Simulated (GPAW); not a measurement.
TaRu:

```
CELL_PARAMETERS angstrom
3.18700 0.00000 0.00000
0.00000 3.18700 0.00000
0.00000 0.00000 3.18700
ATOMIC_POSITIONS crystal
Ta 0.50000 0.50000 0.50000
Ru 0.00000 0.00000 0.00000
```

Base run:

| Property | Result |
| --- | --- |
| Program | GPAW 26.7.0 |
| Functional | PBEsol |
| Potentials or basis | PAW data sets generated in the run's folder for this functional |
| Cutoff | 600 eV |
| Basis | pw |
| k mesh | 8 × 8 × 8 |
| Occupations | fermi-dirac, width 0.05 eV |
| Spin | no spin polarisation |

Its results: pressure -10.6 GPa.

Q: The run is repeated on the same cell with these changes: functional from PBEsol to LDA; potentials or basis from PAW data sets generated in the run's folder for this functional to the program's PAW data sets (release 1.2.1) made for this functional. What comes out?

A: Pressure -16.2 GPa.

Not every run made on this cell is shown here.

Wall-clock times with 2 atoms in the input: LDA band structure, 30 s; PBEsol band structure, 34 s. They ran on one thread of Arm Neoverse V2. The times give a sense of scale, and aren't a controlled comparison. The hosts were shared, so the times are rough.
